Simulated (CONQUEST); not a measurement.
# CuPd (Skaergaardite): equation of state with PBE

CuPd (Skaergaardite):

```xyz
2
Lattice="2.9880 0.0000 0.0000 0.0000 2.9880 0.0000 0.0000 0.0000 2.9880" Properties=species:S:1:pos:R:3 pbc="T T T"
Pd    1.4940    1.4940    1.4940
Cu    0.0000    0.0000    0.0000
```

| Item | Value |
| --- | --- |
| Program | CONQUEST 1.3 |
| Task | equation of state |
| Functional | PBE |
| Potentials or basis | PseudoDojo NC PBE, DZP, grid of 32 × 32 × 32 points |
| k mesh | 9 × 9 × 9 |
| Occupations | fermi-dirac, width 0.05 eV |
| Spin | no spin polarisation |

* Equilibrium volume: 13.81 Å³/atom
* Bulk modulus: 147 GPa
* Pressure derivative of the bulk modulus: 5.9

Energy against volume, from the lowest point:
| volume (Å³/atom) | energy (meV/atom) |
| --- | --- |
| 12.538 | 66.62 |
| 12.805 | 39.61 |
| 13.072 | 20.46 |
| 13.339 | 7.63 |
| 13.605 | 1.66 |
| 13.872 | 0.00 |
| 14.139 | 3.46 |

All runs of the series together: 8.9 min on 1 thread of AMD EPYC 9B45 (Zen 5), with other jobs on the host.

Caveat: the DZP basis gives volumes some 2 % larger than converged bases do, and moduli off by several per cent; the basis of atomic orbitals isn't converged, which shifts pressures, moduli and gaps. Zero-point motion and thermal expansion aren't in these numbers.
